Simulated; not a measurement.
# Energy landscape near a ZnPt structure

Theory: DFT PBE, scalar-relativistic, plane waves, PAW.

Cutoff 420 eV; k points 14×14×12 on the computed 2-atom cell (Γ-centred); Gaussian smearing, width 0.10 eV; no spin polarisation.

Reference cell:

```xyz
2
Lattice="2.8640 0.0000 0.0000 0.0000 2.8640 0.0000 0.0000 0.0000 3.5100" Properties=species:S:1:pos:R:3 pbc="T T T"
Zn    1.4320    1.4320    1.7550
Pt    0.0000    0.0000    0.0000
```

Each variant moves atoms of this cell by the vectors given, if any (Å), and then applies a symmetric strain (tensor components, Cartesian axes). The reference cell isn't relaxed at this level. Energies are per atom at zero smearing, counted from the lowest variant. Pressure is positive in compression.

1. strain (xx yy zz yz xz xy, %) 3.11 3.11 1.61 0.00 0.00 0.00
2. strain (xx yy zz yz xz xy, %) -2.39 -2.39 -0.89 0.00 0.00 0.00
3. strain (xx yy zz yz xz xy, %) -5.41 -5.41 3.59 0.00 0.00 0.00
4. strain (xx yy zz yz xz xy, %) 1.46 1.46 2.96 0.00 0.00 0.00

```
result  ΔE (meV/atom) P (GPa)
     A           85.8    21.27
     B            0.0    -6.83
     C           16.0    -9.48
     D           29.7    15.11
```

(1) Which variant gave which result?

Spin–orbit coupling is left out, which can shift energies with elements as heavy as these.

Results:

(1) A is 3, B is 4, C is 1, D is 2. The pressure falls as the cell grows: from the smallest volume to the largest the variants are 3, 2, 4, 1.

Run times: 4 timed runs behind this (PBE single point; inputs of 2 atoms) needed 11 to 14 s of wall time each, on one thread (processor not recorded). The program was a development build.
